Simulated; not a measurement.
Ca2NCl: clamped-ion strain scan

Method: DFT PBE, scalar-relativistic, plane waves, PAW. The runs took a 420 eV cutoff, a Γ-centred 9×9×9 mesh and Gaussian smearing (0.05 eV). No spin polarisation. Energies are free energies at this smearing, counted from the undisturbed cell; pressure is positive in compression.

Zero of the scan (as given, not relaxed at this level; it stands at 0.8 GPa, and it needn't be the usual structure):

```
Ca N Cl
1.0
     1.82892    1.05593    6.57544
    -1.82892    1.05593    6.57544
     0.00000   -2.11185    6.57544
Ca N Cl
2 1 1
Direct
  0.77113 0.77113 0.77113
  0.22887 0.22887 0.22887
  0.50000 0.50000 0.50000
  0.00000 0.00000 0.00000
```

The cell is strained by ε times the Voigt pattern (1, 1, 0, 0, 0, 0) (xx, yy, zz, yz, xz, xy; engineering shear) with fractional coordinates fixed.

| ε | ΔE (meV/atom) | stress summed along the pattern (GPa, tension positive) | gap on the mesh (eV) |
| --- | --- | --- | --- |
| -0.0200 | 11.4 | -8.66 | 2.35 |
| -0.0150 | 6.9 | -6.69 | 2.36 |
| -0.0100 | 3.5 | -4.79 | 2.37 |
| -0.0050 | 1.2 | -2.97 | 2.38 |
| 0.0000 | 0.0 | -1.23 | 2.38 |
| 0.0050 | -0.2 | 0.43 | 2.39 |
| 0.0100 | 0.5 | 2.03 | 2.39 |
| 0.0150 | 2.2 | 3.55 | 2.40 |
| 0.0175 | 3.4 | 4.29 | 2.40 |
| 0.0200 | 4.8 | 5.01 | 2.40 |

Time and hardware: 10 of the runs behind this (PBE single point; inputs of 4 atoms) took 4.7 to 5.8 s of wall time each (median 5.3 s), on one thread (processor not recorded). The program was a development build.
